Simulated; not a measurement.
Input for the program (plane-wave DFT, PAW):

```yaml
crystal:
  lattice:
    - [3.9698693943, 0.0, 0.0]
    - [0.0, 5.6142431383, 0.0]
    - [0.0, 0.0, 26.0178039228]
  atoms:
    - { symbol: O, position: [0.0, 0.75, 0.3266993642] }
    - { symbol: O, position: [0.0, 0.25, 0.3266993642] }
    - { symbol: Ba, position: [0.5, 0.0, 0.3806455308] }
    - { symbol: Ti, position: [0.0, 0.5, 0.3806455308] }
    - { symbol: O, position: [0.5, 0.5, 0.3806455308] }
    - { symbol: O, position: [0.0, 0.25, 0.4345916974] }
    - { symbol: O, position: [0.0, 0.75, 0.4345916974] }
    - { symbol: Ba, position: [0.5, 0.5, 0.4807061071] }
    - { symbol: Ti, position: [0.0, 0.0, 0.4806893713] }
    - { symbol: O, position: [0.5, 0.0, 0.4914650448] }
    - { symbol: O, position: [0.0, 0.7523372852, 0.5491768] }
    - { symbol: O, position: [0.0, 0.2476627148, 0.5491768] }
    - { symbol: Ba, position: [0.5, 0.0, 0.5902543083] }
    - { symbol: Ti, position: [0.0, 0.5, 0.5918311848] }
    - { symbol: O, position: [0.5, 0.5, 0.6098339562] }
    - { symbol: F, position: [0.5, 0.5, 0.6574936282], spin: 1.0 }
basis:
  ecutwfc: 420
kpoints:
  mp_grid: { grid: [7, 5, 1] }
hamiltonian:
  xc: pbesol
scf:
  occupations: { method: gaussian, width: 0.05 }
output:
  forces: true
  eigenvalues: true
  populations: true
  write_density: true
  write_potential: true
  elf: true
  volumetric_format: npy
magnetization:
  spin_polarized: true
relax:
  adjacent_minimum: "off"
  f_tol: 0.03
  max_steps: 70
  constraints: [{ sites: [0, 1, 2, 3, 4, 5, 6] }]
efield:
  axis: 3
  dipole_correction: true
  ramp_width: 0.04
```

Run as
```bash
dft run input.yaml --threads 2 --pin off --max-ram 5120MiB --backend cpu --events-out ev --progress --plain --runs-dir out
```

Level of theory: DFT PBEsol, scalar-relativistic, plane waves, PAW.

Abridged output:

```
Pseudopotentials: kind: paw
Pseudopotential: O, paw, valence charge 6, recommended cutoff 420 eV (normal)
Pseudopotential: Ba, paw, valence charge 10, recommended cutoff 420 eV (normal)
Pseudopotential: Ti, paw, valence charge 12, recommended cutoff 420 eV (normal)
Pseudopotential: F, paw, valence charge 7, recommended cutoff 420 eV (normal)
Functional definition: PBEsol
Crystal: 16 atoms, lattice volume = 579.880 Å³
Basis set: ecut = 420 eV, 11377 PW (Γ), exchange–correlation on 54×80×360 points (8 copies of the dense FFT grid, shifted against one another)
Bands: 80, of which v1, the nominal top of the filled ones, is band 64 counted from 1 (63 counted from 0)
Symmetry: 4 space group operations
k-points: 12 of 35
Initial density: superposition of atomic densities (neutral atoms: chi_scale 0, normalization atom)
Starting moments: Σ|m| = 1 μB on 1 of 16 sites
Initial wavefunctions: pseudopotential atomic-orbital guess
Functional: x = pbesol(κ = 0.804, μ = 0.12345679), c = pbesol(β = 0.046)
SCF iter   1: F=—  HF=-30888.546658 eV  |F-HF|=—  |Δ(HF+E_count)|=         —  Δρ=5.44e-2 (↑5.44e-2 ↓5.24e-2) dr2=1.42e2  dr2_m=9.49e-1  M=0.007 μB ∫|m|=0.220 μB  β_m=0.30  ethr=3.10e-3  p= 0.000 e·Å  D=-8.68e-7 V/Å  ΔV_dip=0.00 eV  dr2_dipole=3.77e1  V_vac-E_F(+/−)=7.31/7.31 eV  ⟨swp⟩=12.5  Hψ=11910  notcnv=0  defer=6
Mixer restart at iter 1: flushing history
efield: sawtooth ramp at fractional position 0.9721 (placed from the atoms, in the widest stretch of the axis that holds none; the zero of the levels goes with the place), width 0.0400; the density the first Hamiltonian is built on has a dipole p =  0.000 e·Å; the dipole correction subtracts the counter field D = -8.68e-7 V/Å, which shifts the + side's vacuum level by +0.00 eV against the − side's; the planar-averaged density in the ramp window peaks in size at 2.2e-6 e/Å³
spin=Collinear: LDOS preconditioning applied to the charge; magnetization (m = ρ↑ − ρ↓) channel mixes plain (no charge-response kernel on spin).
SCF iter   2: F=—  HF=-30869.921958 eV  |F-HF|=—  |Δ(HF+E_count)|=    1.86e1  Δρ=2.84e-2 (↑2.72e-2 ↓2.84e-2) dr2=4.24e1  dr2_m=5.37e-1  M=0.133 μB ∫|m|=0.201 μB  β_m=0.36  ethr=3.10e-3  p=0.769 e·Å  D=2.40e-1 V/Å  ΔV_dip=-6.24 eV  dr2_dipole=8.40e0  V_vac-E_F(+/−)=2.81/9.05 eV  ⟨swp⟩=5.9  Hψ=4792  notcnv=0  defer=209
density mixer auto → msr1: a metal under ldos (density of states about μ 0.46 of a free-electron gas's, 96 screened modes)
SCF iter   3: F=—  HF=-30956.770327 eV  |F-HF|=—  |Δ(HF+E_count)|=    8.68e1  Δρ=1.19e-1 (↑1.19e-1 ↓1.19e-1) dr2=3.58e3  dr2_m=1.59e-1  M=0.187 μB ∫|m|=0.223 μB  β_m=0.20  ethr=3.10e-3  p=2.137 e·Å  D=6.67e-1 V/Å  ΔV_dip=-17.35 eV  dr2_dipole=1.83e3  V_vac-E_F(+/−)=-1.25/16.10 eV  ⟨swp⟩=20.0  Hψ=14275  notcnv=0  defer=231  recentre
SCF iter   4: F=—  HF=-30868.579189 eV  |F-HF|=—  |Δ(HF+E_count)|=    8.82e1  Δρ=2.26e-2 (↑2.12e-2 ↓2.26e-2) dr2=1.43e1  dr2_m=3.02e-1  M=0.150 μB ∫|m|=0.197 μB  β_m=0.34  ethr=3.10e-3  p=0.937 e·Å  D=2.92e-1 V/Å  ΔV_dip=-7.61 eV  dr2_dipole=2.93e0  V_vac-E_F(+/−)=1.95/9.56 eV  ⟨swp⟩=4.8  Hψ=5404  notcnv=0  defer=214
SCF iter   5: F=—  HF=-30867.122072 eV  |F-HF|=—  |Δ(HF+E_count)|=    1.46e0  Δρ=1.29e-2 (↑1.29e-2 ↓1.29e-2) dr2=3.15e0  dr2_m=1.63e-1  M=0.076 μB ∫|m|=0.137 μB  β_m=0.32  ethr=3.10e-3  p=0.843 e·Å  D=2.63e-1 V/Å  ΔV_dip=-6.84 eV  dr2_dipole=5.64e-1  V_vac-E_F(+/−)=2.35/9.18 eV  ⟨swp⟩=4.1  Hψ=4139  notcnv=0  defer=212
SCF iter   6: F=—  HF=-30867.243862 eV  |F-HF|=—  |Δ(HF+E_count)|=   1.22e-1  Δρ=1.05e-2 (↑1.05e-2 ↓1.02e-2) dr2=7.78e0  dr2_m=6.36e-2  M=0.188 μB ∫|m|=0.217 μB  β_m=0.37  ethr=2.48e-3  p=0.863 e·Å  D=2.69e-1 V/Å  ΔV_dip=-7.01 eV  dr2_dipole=2.02e0  V_vac-E_F(+/−)=1.88/8.88 eV  ⟨swp⟩=2.0  Hψ=2438  notcnv=0  defer=212  recentre
SCF iter   7: F=—  HF=-30867.185020 eV  |F-HF|=—  |Δ(HF+E_count)|=         —  Δρ=7.95e-3 (↑7.78e-3 ↓7.95e-3) dr2=3.69e0  dr2_m=5.65e-2  M=0.129 μB ∫|m|=0.187 μB  β_m=0.37  ethr=2.48e-3  p=0.827 e·Å  D=2.58e-1 V/Å  ΔV_dip=-6.71 eV  dr2_dipole=1.41e0  V_vac-E_F(+/−)=2.33/9.04 eV  ⟨swp⟩=2.1  Hψ=2242  notcnv=0  defer=212
SCF iter   8: F=—  HF=-30867.210296 eV  |F-HF|=—  |Δ(HF+E_count)|=   2.53e-2  Δρ=8.00e-3 (↑8.00e-3 ↓7.48e-3) dr2=1.00e1  dr2_m=1.77e-2  M=0.192 μB ∫|m|=0.285 μB  β_m=0.68  ethr=2.48e-3  p=0.840 e·Å  D=2.62e-1 V/Å  ΔV_dip=-6.82 eV  dr2_dipole=4.22e0  V_vac-E_F(+/−)=2.13/8.94 eV  ⟨swp⟩=1.8  Hψ=2401  notcnv=0  defer=211  recentre
SCF iter   9: F=—  HF=-30867.194810 eV  |F-HF|=—  |Δ(HF+E_count)|=   1.55e-2  Δρ=4.96e-3 (↑4.96e-3 ↓4.72e-3) dr2=1.56e0  dr2_m=3.85e-3  M=0.170 μB ∫|m|=0.263 μB  β_m=0.48  ethr=2.48e-3  p=0.962 e·Å  D=3.00e-1 V/Å  ΔV_dip=-7.81 eV  dr2_dipole=1.00e0  V_vac-E_F(+/−)=0.90/8.70 eV  ⟨swp⟩=2.0  Hψ=2604  notcnv=0  defer=211
SCF iter  10: F=—  HF=-30867.206500 eV  |F-HF|=—  |Δ(HF+E_count)|=   1.17e-2  Δρ=8.12e-3 (↑7.77e-3 ↓8.12e-3) dr2=7.27e0  dr2_m=4.01e-3  M=0.409 μB ∫|m|=0.450 μB  β_m=0.70  ethr=1.23e-3  p=0.881 e·Å  D=2.75e-1 V/Å  ΔV_dip=-7.16 eV  dr2_dipole=1.96e0  V_vac-E_F(+/−)=1.44/8.59 eV  ⟨swp⟩=1.9  Hψ=2824  notcnv=0  defer=212  recentre
SCF iter  11: F=—  HF=-30867.137334 eV  |F-HF|=—  |Δ(HF+E_count)|=   6.92e-2  Δρ=5.90e-3 (↑5.23e-3 ↓5.90e-3) dr2=3.63e0  dr2_m=3.93e-3  M=0.447 μB ∫|m|=0.535 μB  β_m=0.85  ethr=1.23e-3  p=0.847 e·Å  D=2.64e-1 V/Å  ΔV_dip=-6.88 eV  dr2_dipole=9.11e-1  V_vac-E_F(+/−)=1.77/8.64 eV  ⟨swp⟩=1.1  Hψ=1953  notcnv=0  defer=212
SCF iter  12: F=—  HF=-30867.095078 eV  |F-HF|=—  |Δ(HF+E_count)|=   4.23e-2  Δρ=3.39e-3 (↑3.39e-3 ↓3.12e-3) dr2=1.47e-1  dr2_m=3.49e-2  M=0.553 μB ∫|m|=1.108 μB  β_m=0.60  ethr=1.23e-3  p=0.761 e·Å  D=2.38e-1 V/Å  ΔV_dip=-6.18 eV  dr2_dipole=1.33e-2  V_vac-E_F(+/−)=2.46/8.64 eV  ⟨swp⟩=2.0  Hψ=2039  notcnv=0  defer=212
SCF iter  13: F=—  HF=-30867.369985 eV  |F-HF|=—  |Δ(HF+E_count)|=         —  Δρ=9.50e-3 (↑9.50e-3 ↓9.07e-3) dr2=2.07e-2  dr2_m=4.52e-1  M=0.335 μB ∫|m|=2.481 μB  β_m=1.00  ethr=1.15e-4  p=0.732 e·Å  D=2.28e-1 V/Å  ΔV_dip=-5.94 eV  dr2_dipole=4.79e-3  V_vac-E_F(+/−)=2.65/8.59 eV  ⟨swp⟩=2.4  Hψ=3238  notcnv=0  defer=209  κ⁻¹=1.5e-4(r=7)
SCF iter  14: F=—  HF=-30867.217680 eV  |F-HF|=—  |Δ(HF+E_count)|=   1.52e-1  Δρ=5.83e-3 (↑5.83e-3 ↓2.73e-3) dr2=2.42e-1  dr2_m=6.19e-2  M=0.404 μB ∫|m|=2.673 μB  β_m=0.93  ethr=3.94e-5  p=0.696 e·Å  D=2.17e-1 V/Å  ΔV_dip=-5.65 eV  dr2_dipole=2.35e-4  V_vac-E_F(+/−)=2.97/8.63 eV  ⟨swp⟩=3.5  Hψ=4374  notcnv=0  defer=209
SCF iter  15: F=—  HF=-30867.256006 eV  |F-HF|=—  |Δ(HF+E_count)|=   3.83e-2  Δρ=4.49e-3 (↑3.92e-3 ↓4.49e-3) dr2=5.98e-1  dr2_m=2.39e-2  M=0.362 μB ∫|m|=2.936 μB  β_m=0.30  ethr=3.94e-5  p=0.692 e·Å  D=2.16e-1 V/Å  ΔV_dip=-5.62 eV  dr2_dipole=1.16e-1  V_vac-E_F(+/−)=2.90/8.52 eV  ⟨swp⟩=3.5  Hψ=4749  notcnv=0  defer=209  recentre
   ...
density mixer auto → msr1: a metal under ldos (density of states about μ 0.99 of a free-electron gas's, 96 screened modes)
SCF iter   3: F=—  HF=-30873.574636 eV  |F-HF|=—  |Δ(HF+E_count)|=   7.08e-4  Δρ=1.62e-4 (↑1.58e-4 ↓1.62e-4) dr2=2.17e-4  dr2_m=9.70e-5  M=-1.031 μB ∫|m|=1.584 μB  β_m=0.54  ethr=3.12e-6  p=0.379 e·Å  D=1.18e-1 V/Å  ΔV_dip=-3.08 eV  dr2_dipole=1.80e-6  V_vac-E_F(+/−)=5.35/8.43 eV  ⟨swp⟩=2.0  Hψ=2463  notcnv=0  defer=184
SCF iter   4: F=—  HF=-30873.574675 eV  |F-HF|=—  |Δ(HF+E_count)|=   3.96e-5  Δρ=1.08e-4 (↑1.08e-4 ↓8.61e-5) dr2=1.21e-4  dr2_m=3.79e-5  M=-1.031 μB ∫|m|=1.589 μB  β_m=0.70  ethr=1.71e-7  p=0.379 e·Å  D=1.18e-1 V/Å  ΔV_dip=-3.08 eV  dr2_dipole=2.59e-5  V_vac-E_F(+/−)=5.35/8.42 eV  ⟨swp⟩=2.2  Hψ=3043  notcnv=0  defer=184
SCF iter   5: F=—  HF=-30873.574691 eV  |F-HF|=—  |Δ(HF+E_count)|=   1.54e-5  Δρ=6.13e-5 (↑6.13e-5 ↓4.05e-5) dr2=5.13e-5  dr2_m=9.42e-6  M=-1.029 μB ∫|m|=1.592 μB  β_m=0.81  ethr=9.51e-8  p=0.379 e·Å  D=1.18e-1 V/Å  ΔV_dip=-3.07 eV  dr2_dipole=1.08e-5  V_vac-E_F(+/−)=5.35/8.42 eV  ⟨swp⟩=2.0  Hψ=2666  notcnv=0  defer=184
SCF iter   6: F=—  HF=-30873.574711 eV  |F-HF|=—  |Δ(HF+E_count)|=   2.09e-5  Δρ=7.05e-5 (↑7.05e-5 ↓5.17e-5) dr2=1.82e-4  dr2_m=5.79e-6  M=-1.028 μB ∫|m|=1.596 μB  β_m=0.60  ethr=4.04e-8  p=0.378 e·Å  D=1.18e-1 V/Å  ΔV_dip=-3.07 eV  dr2_dipole=3.43e-5  V_vac-E_F(+/−)=5.35/8.42 eV  ⟨swp⟩=2.0  Hψ=3399  notcnv=0  defer=184  recentre
SCF iter   7: F=—  HF=-30873.574701 eV  |F-HF|=—  |Δ(HF+E_count)|=   1.04e-5  Δρ=2.40e-5 (↑2.40e-5 ↓1.96e-5) dr2=5.15e-6  dr2_m=1.76e-6  M=-1.026 μB ∫|m|=1.596 μB  β_m=0.73  ethr=4.04e-8  p=0.378 e·Å  D=1.18e-1 V/Å  ΔV_dip=-3.07 eV  dr2_dipole=6.42e-7  V_vac-E_F(+/−)=5.35/8.42 eV  ⟨swp⟩=2.1  Hψ=3386  notcnv=0  defer=184
SCF iter   8: F=—  HF=-30873.574703 eV  |F-HF|=—  |Δ(HF+E_count)|=   2.41e-6  Δρ=1.83e-5 (↑1.83e-5 ↓1.32e-5) dr2=4.16e-6  dr2_m=7.97e-7  M=-1.024 μB ∫|m|=1.599 μB  β_m=0.73  ethr=4.05e-9  p=0.378 e·Å  D=1.18e-1 V/Å  ΔV_dip=-3.07 eV  dr2_dipole=6.48e-7  V_vac-E_F(+/−)=5.35/8.42 eV  ⟨swp⟩=3.0  Hψ=3488  notcnv=0  defer=184
SCF iter   9: F=—  HF=-30873.574705 eV  |F-HF|=—  |Δ(HF+E_count)|=   1.20e-6  Δρ=1.17e-5 (↑1.14e-5 ↓1.17e-5) dr2=2.28e-6  dr2_m=1.42e-7  M=-1.022 μB ∫|m|=1.601 μB  β_m=0.63  ethr=3.28e-9  p=0.378 e·Å  D=1.18e-1 V/Å  ΔV_dip=-3.07 eV  dr2_dipole=2.96e-9  V_vac-E_F(+/−)=5.35/8.42 eV  ⟨swp⟩=2.2  Hψ=3351  notcnv=0  defer=184
SCF iter  10: F=—  HF=-30873.574704 eV  |F-HF|=—  |Δ(HF+E_count)|=   2.35e-7  Δρ=5.60e-6 (↑5.60e-6 ↓4.42e-6) dr2=4.97e-7  dr2_m=4.77e-8  M=-1.021 μB ∫|m|=1.602 μB  β_m=0.64  ethr=1.79e-9  p=0.378 e·Å  D=1.18e-1 V/Å  ΔV_dip=-3.07 eV  dr2_dipole=1.30e-8  V_vac-E_F(+/−)=5.35/8.42 eV  ⟨swp⟩=2.4  Hψ=3091  notcnv=0  defer=184
SCF iter  11: F=—  HF=-30873.574705 eV  |F-HF|=—  |Δ(HF+E_count)|=   1.28e-7  Δρ=2.98e-6 (↑2.98e-6 ↓2.81e-6) dr2=1.45e-7  dr2_m=1.56e-8  M=-1.021 μB ∫|m|=1.602 μB  β_m=0.73  ethr=3.91e-10  p=0.378 e·Å  D=1.18e-1 V/Å  ΔV_dip=-3.07 eV  dr2_dipole=1.18e-9  V_vac-E_F(+/−)=5.35/8.42 eV  ⟨swp⟩=2.1  Hψ=3037  notcnv=0  defer=184
SCF iter  12: F=—  HF=-30873.574705 eV  |F-HF|=—  |Δ(HF+E_count)|=   1.42e-7  Δρ=2.62e-6 (↑2.62e-6 ↓2.18e-6) dr2=1.56e-7  dr2_m=5.19e-9  M=-1.021 μB ∫|m|=1.603 μB  β_m=0.67  ethr=7.87e-11  p=0.378 e·Å  D=1.18e-1 V/Å  ΔV_dip=-3.07 eV  dr2_dipole=8.01e-9  V_vac-E_F(+/−)=5.35/8.42 eV  ⟨swp⟩=20.1  Hψ=17178  notcnv=0
SCF iter  13: F=-30873.574705 eV  HF=-30873.574705 eV  |F-HF|=8.19e-8  |Δ(HF+E_count)|=   1.22e-7  Δρ=1.45e-6 (↑1.45e-6 ↓9.85e-7) dr2=3.79e-8  dr2_m=2.32e-9  M=-1.021 μB ∫|m|=1.603 μB  ethr=7.87e-11  p=0.378 e·Å  D=1.18e-1 V/Å  ΔV_dip=-3.07 eV  dr2_dipole=2.45e-9  V_vac-E_F(+/−)=5.35/8.42 eV  ⟨swp⟩=8.8  Hψ=13997  notcnv=0
SCF 12 converged in 13 iterations: F = -30873.574705 eV  dr2 = 3.79e-8
relax step  12: F+E_penalty+E_count = -30873.57470492 eV  Δ(F+E_penalty+E_count) = -3.330e-4 eV  max|allowed force component| = 1.297e-2 eV/Å  Δτ_max = 0.0078 Å  (13 SCF iters, accepted)
WARN: The output density's exchange-correlation potential varies sharply where the density is thin. Do not read a vacuum level from v_tot or v_xc, or from such a field of the output density. On a cell that repeats whose density bears no net charge and no dipole along the vacuum's axis use v_es (v_loc + v_h of the components); under efield.dipole_correction with no amplitude use v_es + v_field, which holds any external_charges[].barrier, or the levels of the report's work_function block, which leave it out; under a non-zero efield.amplitude the vacuum is tilted and has no level; on a cell that repeats and bears such a dipole with no correction it is tilted too, and efield.dipole_correction wi ...
SCF converged after 13 iterations
Magnetization: -1.0209 μB (62.9896 up, 64.0104 down)
Absolute magnetization: 1.6030 μB (∫|ρ↑−ρ↓|, with the PAW one-centre terms)
Spin contamination: 0.1013 ħ² per cell (⟨S²⟩ above its minimum at these occupations)
Per-site moments (μB) at R_I (Å): [(-0.52590357, 0.81878556), (-0.52590357, 0.81878556), (-0.01089778, 1.15793764), (0.10372370, 0.81878556), (-0.03267690, 0.81878556), (-0.00997323, 0.76633898), (-0.00997323, 0.76633898), (0.00020002, 1.07342175), (0.04035859, 0.76633898), (-0.00208238, 0.82630442), (-0.00194747, 0.74103524), (-0.00194747, 0.74103524), (0.00086878, 1.10404717), (0.02966269, 0.74103524), (-0.00338298, 0.82197166), (-0.00109539, 0.93857621)]
Free energy (F): -30873.574705 eV
Harris-Foulkes:  -30873.574705 eV  (|F-HF|=8.19e-8)
Internal energy: -30873.564626 eV  (E = F + TS)
E sigma→0 (E₀):  -30873.569665 eV
Entropy (-TS):   -0.010079 eV (-0.630 meV/atom)
Fermi energy:    -0.256812 eV
Dipole field:    D = 0.117902 V/Å  (p = 0.377832 e·Å, saw-weighted, corrected)
Work function:   Φ+ = 5.3530 eV   Φ− = 8.4206 eV
Levels:          The Fermi level and band energies are counted from a zero that moves with the ramp; work functions are not
--- Per-component energies (eV) ---
  E_band       = -1957.266274
  E_kinetic    = 3102.287553
  E_local      = -129349.123429  (includes V_loc(G=0)·N_el)
  E_nonlocal   = 700.878701
  E_hartree    = 63151.780073
  E_xc         = -1531.452088
  E_vxc        = -1722.510597  (∫ρ·V_xc dr)
  E_paw        = -20044.832219  (= ΣΔE_a)
  E_vpaw       = -996.631920  (= ΣTr[D̂ρ^β])
  E_aug_tail   = 0.024067  (compensation charges beyond the density's cutoff)
  E_efield     = 0.022274  (sawtooth field / dipole correction)
  E_vefield    = 4.220252  (∫n·V_field dr)
  E_ewald      = 53095.617956
  E_core_change = 1.232486  (= ΣΔE_core)
  E_smearing   = -0.010079  (= −TS)
--- Forces (eV/Å), atoms counted from 1 ---
  atom   1  O      0.00000000    -1.29471290     2.61716522
  atom   2  O      0.00000000     1.29471290     2.61716522
  atom   3  Ba     0.00000000     0.00000000    -3.75035965
  atom   4  Ti     0.00000000     0.00000000    -7.82802255
  atom   5  O      0.00000000     0.00000000     1.84291255
  atom   6  O      0.00000000    -1.31412441     2.25022787
  atom   7  O      0.00000000     1.31412441     2.25022787
  atom   8  Ba     0.00000000     0.00000000     0.00009816
  atom   9  Ti     0.00000000     0.00000000     0.00353838
  atom  10  O      0.00000000     0.00000000    -0.00184447
  atom  11  O      0.00000000     0.00721155    -0.00607113
  atom  12  O      0.00000000    -0.00721155    -0.00607113
  atom  13  Ba     0.00000000     0.00000000     0.00075012
  atom  14  Ti     0.00000000     0.00000000     0.01296611
  atom  15  O      0.00000000     0.00000000    -0.00233428
  atom  16  F      0.00000000     0.00000000    -0.00036944
--- Band table (eV; the first three rows and the last of 24) ---
  k-point 0 ↑: bands = ["-59.0252", "-58.6304", "-56.5853", "-35.6609", "-35.5055", "-35.2561", "-35.0734", "-35.0662", "-34.9891", "-33.0260", "-33.0042", "-32.9550", "-28.4438", "-27.0907", "-25.8383", "-21.3573", "-19.9684", "-19.3594", "-19.2695", "-18.9658", "-18.9304", "-18.7811", "-17.2598", "-15.3394", "-15.0497", "-13.6012", "-13.5701", "-13.4562", "-12.4748", "-12.3247", "-12.1600", "-11.0238", "-10.9787", "-10.9494", "-7.0244", "-6.6722", "-6.1871", "-5.9752", "-5.8096", "-5.7375", "-5.5114", "-5.3883", "-5.0484", "-4.8356", "-4.7244", "-4.5044", "-4.4712", "-4.1117", "-3.8402", "-3.6667", "-3.4802", "-3.3337", "-3.0865", "-2.9216", "-2.4805", "-2.3926", "-1.9513", "-1.9182", "-1. ...
  k-point 1 ↑: bands = ["-59.0252", "-58.6304", "-56.5853", "-35.6616", "-35.5055", "-35.2561", "-35.0733", "-35.0665", "-34.9891", "-33.0259", "-33.0047", "-32.9550", "-28.4391", "-27.0847", "-25.8358", "-21.3606", "-19.9583", "-19.5558", "-19.1666", "-19.0303", "-18.8628", "-18.7787", "-17.2883", "-15.3052", "-15.0636", "-13.6034", "-13.4844", "-13.4466", "-12.3558", "-12.3251", "-12.1431", "-10.9763", "-10.9618", "-10.9155", "-6.9855", "-6.7446", "-6.1124", "-5.9758", "-5.7570", "-5.7349", "-5.5281", "-5.3851", "-5.0187", "-4.8490", "-4.8198", "-4.5146", "-4.3747", "-4.1912", "-3.9613", "-3.9177", "-3.6479", "-3.4949", "-3.0664", "-2.9452", "-2.4879", "-2.3969", "-2.2352", "-1.8906", "-1. ...
  k-point 2 ↑: bands = ["-59.0252", "-58.6304", "-56.5853", "-35.6626", "-35.5054", "-35.2561", "-35.0732", "-35.0671", "-34.9891", "-33.0257", "-33.0054", "-32.9550", "-28.4315", "-27.0749", "-25.8318", "-21.3661", "-19.9102", "-19.7729", "-19.1475", "-19.0490", "-18.8284", "-18.7697", "-17.3314", "-15.2254", "-15.1133", "-13.6068", "-13.4547", "-13.3198", "-12.3257", "-12.1539", "-12.1116", "-10.9816", "-10.9719", "-10.7329", "-6.9599", "-6.7578", "-6.0896", "-5.9772", "-5.7848", "-5.7782", "-5.4290", "-5.2395", "-4.9349", "-4.9300", "-4.8480", "-4.6540", "-4.4917", "-4.3430", "-4.1783", "-4.1669", "-3.9266", "-3.5490", "-3.0245", "-2.9997", "-2.8161", "-2.4835", "-2.2680", "-1.7967", "-1. ...
  k-point 11 ↓: bands = ["-58.9806", "-58.5722", "-56.4481", "-35.6278", "-35.4471", "-35.2669", "-35.0100", "-35.0003", "-34.9988", "-32.9054", "-32.8793", "-32.8522", "-28.3471", "-26.9832", "-25.7518", "-21.3394", "-19.8606", "-19.4806", "-19.1864", "-19.0010", "-18.7431", "-18.5447", "-16.8821", "-16.2469", "-16.0095", "-13.9133", "-13.5719", "-13.4110", "-12.6951", "-12.3739", "-12.2478", "-11.2604", "-11.1700", "-10.9167", "-7.0977", "-6.7346", "-6.6035", "-6.5421", "-6.3383", "-6.2498", "-5.9847", "-5.8399", "-5.3872", "-5.2779", "-5.0223", "-4.9755", "-4.7607", "-4.5165", "-4.3647", "-4.3094", "-4.1777", "-3.6005", "-3.4853", "-3.3780", "-2.9262", "-2.8007", "-2.6832", "-2.2221", "-1 ...
--- Relaxed structure (12 steps of the walk, 10 accepted, 0 SCFs on fresh bases) ---
  F+E_penalty+E_count = -30873.57470492 eV   max|allowed force component| = 1.297e-2 eV/Å
  atoms:
    - { symbol: O, position: [0.0, 0.75, 0.3266993642] }
    - { symbol: O, position: [0.0, 0.25, 0.3266993642] }
    - { symbol: Ba, position: [0.5, 0.0, 0.38064553] }
    - { symbol: Ti, position: [0.0, 0.5, 0.38064553] }
    - { symbol: O, position: [0.5, 0.5, 0.38064553] }
    - { symbol: O, position: [0.0, 0.25, 0.43459169] }
    - { symbol: O, position: [0.0, 0.75, 0.43459169] }
    - { symbol: Ba, position: [0.5, 0.5, 0.48146548] }
    - { symbol: Ti, position: [0.0, 0.0, 0.48137237] }
    - { symbol: O, position: [0.5, 0.0, 0.49173515] }
    - { symbol: O, position: [0.0, 0.76631096, 0.54994244] }
    - { symbol: O, position: [0.0, 0.23368903, 0.54994244] }
    - { symbol: Ba, position: [0.5, 0.0, 0.59705120] }
    - { symbol: Ti, position: [0.0, 0.5, 0.58821979] }
    - { symbol: O, position: [0.5, 0.5, 0.58148293] }
    - { symbol: F, position: [0.5, 0.5, 0.66893598] }
--- Löwdin populations: 16 sites ---
  site symbol q [e]    m [muB]
     0      O      6.5647    -0.6342
     1      O      6.5647    -0.6342
     2     Ba      8.1874    -0.0061
     3     Ti     10.8725     0.1872
     4      O      6.8416    -0.0364
     5      O      6.8080    -0.0104
     6      O      6.8080    -0.0104
     7     Ba      8.2231     0.0000
     8     Ti     10.8739     0.0663
     9      O      6.8880    -0.0023
    10      O      6.8041    -0.0021
    11      O      6.8041    -0.0021
    12     Ba      8.1882     0.0027
    13     Ti     10.8309     0.0501
    14      O      6.8430    -0.0041
    15      F      7.6734    -0.0010
  spilling = 0.009639 (of n_electrons = 127.000000)
```

The relaxation met its thresholds.

It took 53 min on 2 threads of Arm Neoverse N1, on a shared host, peak memory 1.6 GiB.

Spin-orbit coupling is left out, which matters for the bands of heavy elements.